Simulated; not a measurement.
# MoPt2: pressure against volume

MoPt2, Immm, a = 2.745 Å, b = 3.933 Å, c = 8.263 Å. The structure is a COD entry; whether it is the stable form wasn't checked. The program: PBEsol, PAW, 420 eV, Γ-centred 18×18×18 mesh on 3 atoms, Gaussian smearing 0.10 eV; no spin polarisation. Shape and atoms are relaxed at each volume; pressure is positive in compression.

```
V (Å³/atom) P (GPa)
     13.529        ?
     13.975    21.99
     14.421    10.01
     14.867     0.00
     15.313    -8.37
     15.759   -15.34
```

Q: Take V0 = 14.867 Å³/atom, fit the third-order Birch–Murnaghan form to the other rows, and predict the missing pressure.

A: With the Eulerian strain f = ½[(V0/V)^(2/3) − 1] and y = P/[3f(1 + 2f)^(5/2)], the form is the line y = B0 + 1.5 B0 (B0′ − 4) f. Rows (f, y): 0.02106, 313.9; 0.01026, 309.1; -0.00976, 300.3; -0.01905, 295.8. Means f = 0.0006275, y = 304.77; Σ(Δf)² = 0.001005, ΣΔfΔy = 0.4512; the slope is their ratio. y = 304.5 + 448.8 f GPa, so B0 = 304.5 GPa and B0′ = 4 + 2 × (448.8)/(3 × 304.5) = 4.98. At V = 13.529, f = 0.03245, y = 319.06 and P = 36.35 GPa. The run gave 36.30 GPa, so the fit is 0.05 GPa too high, a small miss on the scale of the series. The form still works here, 25 % of the fitted range beyond its end.

Spin–orbit coupling is left out, which can shift energies with elements as heavy as these.

Wall-clock times with 3 atoms in the input, where recorded: PBEsol cell relaxation, 80 s on 2 threads of Intel Xeon 6975P-C (Granite Rapids); PBEsol fixed-volume relaxation (5 runs), 2.6 to 3.8 min each on one thread of Arm Neoverse V2. This isn't a like-for-like benchmark. The hosts were shared with other jobs. The program was a development build.
